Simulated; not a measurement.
Starting structure of a cell relaxation (symmetry kept):

Space group P4/mmm (No. 123). a = 2.874 Å, b = 2.874 Å, c = 3.890 Å, α = 90.00°, β = 90.00°, γ = 90.00°
```csv
atom,site,symmetry,x,y,z
Nb,1d,4/mmm,0.5000,0.5000,0.5000
Ir,1a,4/mmm,0.0000,0.0000,0.0000
```

Theory: DFT PBE+D3(BJ), scalar-relativistic, plane waves, PAW.

Plane waves to 420 eV, a k mesh through Γ of 14×14×12 on the computed 2-atom cell and Gaussian smearing (0.10 eV); no spin polarisation.

Task: What does it relax to?

Result: The volume goes down by 0.46 Å³/atom to 15.59 Å³/atom, and the energy falls by 11.3 meV/atom. Final structure:
Space group P4/mmm (No. 123). a = 2.844 Å, b = 2.844 Å, c = 3.857 Å, α = 90.00°, β = 90.00°, γ = 90.00°
```csv
atom,site,symmetry,x,y,z
Nb,1d,4/mmm,0.5000,0.5000,0.5000
Ir,1a,4/mmm,0.0000,0.0000,0.0000
```

Course of the relaxation (steps run on the plane waves of an earlier cell, and the basis is chosen afresh near the end, so energy and pressure can step there; trial steps that raised the energy were taken back; energies are free energies):

```csv
step,E − E_final (meV/atom),P (GPa),V (Å³/atom)
1,11.3,-7.62,16.06
2,82.9,25.00,14.45
3,0.0,-1.00,15.65
4,-0.2,0.05,15.59
5,-0.2,0.00,15.59
6,0.0,0.01,15.59
```

Spin–orbit coupling is left out, which can shift energies with elements as heavy as these.

Cost: 1 run of about 0.84 core-minutes, on Arm Neoverse V1 (shared hosts).